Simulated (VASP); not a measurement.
AlRh:

```xyz
2
Lattice="2.9773 0.0000 0.0000 0.0000 2.9773 0.0000 0.0000 0.0000 2.9773" Properties=species:S:1:pos:R:3 pbc="T T T"
Rh    1.4887    1.4887    1.4887
Al    0.0000    0.0000    0.0000
```

The cell comes from a database or a generator and needn't be the stable form of this composition.

* Program: VASP 6.6.1
* Task: relaxation of cell and atoms
* Functional: LDA
* Potentials or basis: VASP PAW LDA potentials, release 64 (Rh_pv, Al)
* Cutoff: 600 eV
* k mesh: 8 × 8 × 8
* Occupations: fermi-dirac, width 0.05 eV
* Spin: no spin polarisation

At the start: pressure -5.4 GPa; volume 13.20 Å³/atom.

Problem. Where does the relaxation end?

Solution. Over 4 steps the energy falls by 5.8 meV/atom and the volume is 12.86 Å³/atom (-2.6 %); space group Pm-3m (No. 221, to 0.05 Å).

The path:
```tsv
step	energy change (eV)	largest force (eV/Å)	pressure (GPa)	volume (Å³)
1	0.0000	0.0000	-5.45	26.39
2	0.0183	0.0000	9.80	24.71
3	-0.0116	0.0000	-0.20	25.73
4	-0.0116	0.0000	0.12	25.71
```

Final structure:
```yaml
crystal:
  lattice:
    - [2.95154, 0.00000, 0.00000]
    - [0.00000, 2.95154, 0.00000]
    - [0.00000, 0.00000, 2.95154]
  atoms:
    - { symbol: Rh, position: [0.50000, 0.50000, 0.50000] }
    - { symbol: Al, position: [0.00000, 0.00000, 0.00000] }
```

Run time: the LDA cell relaxation behind this (2 atoms in its input) took 12 s of wall time on one MPI rank of Intel Xeon Platinum 8488C (Sapphire Rapids). Launch command: `mpirun -np 1 vasp_std > vasp.out`. The host was shared, so the time is rough.
